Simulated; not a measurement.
A run of the program:

input.yaml

```yaml
crystal:
  lattice:
    - [0.0, 2.23455, 2.23455]
    - [2.23455, 0.0, 2.23455]
    - [2.23455, 2.23455, 0.0]
  atoms:
    - { symbol: Nb, position: [0.0, 0.0, 0.0] }
    - { symbol: C, position: [0.5, 0.5, 0.5] }
kpoints:
  mp_grid: { grid: [8, 8, 8] }
scf:
  occupations: { method: fermi_dirac, width: 0.05 }
hamiltonian:
  xc: hse06
  pseudopotentials: { kind: all_electron, datasets: crystal }
output:
  forces: true
  stress: true
```

Potentials or basis: all-electron PAW datasets made for the crystal.

Launch:

```bash
$ dft run input.yaml --threads 2 --pin off --max-ram 8192MiB --backend cpu --events-out ev --progress --plain --runs-dir out
```

Hardware: 2 threads of AMD EPYC 7R43 64-Core Processor (Zen 3), on a shared host.

Problem. How long does it take, and how much memory?

Solution. Run time: 5 min on 2 threads of AMD EPYC 7R43 64-Core Processor (Zen 3), with other jobs on the host, peak memory 1.2 GiB. Counts: scf iterations 14, plane waves 331, k points 29, bands 15.
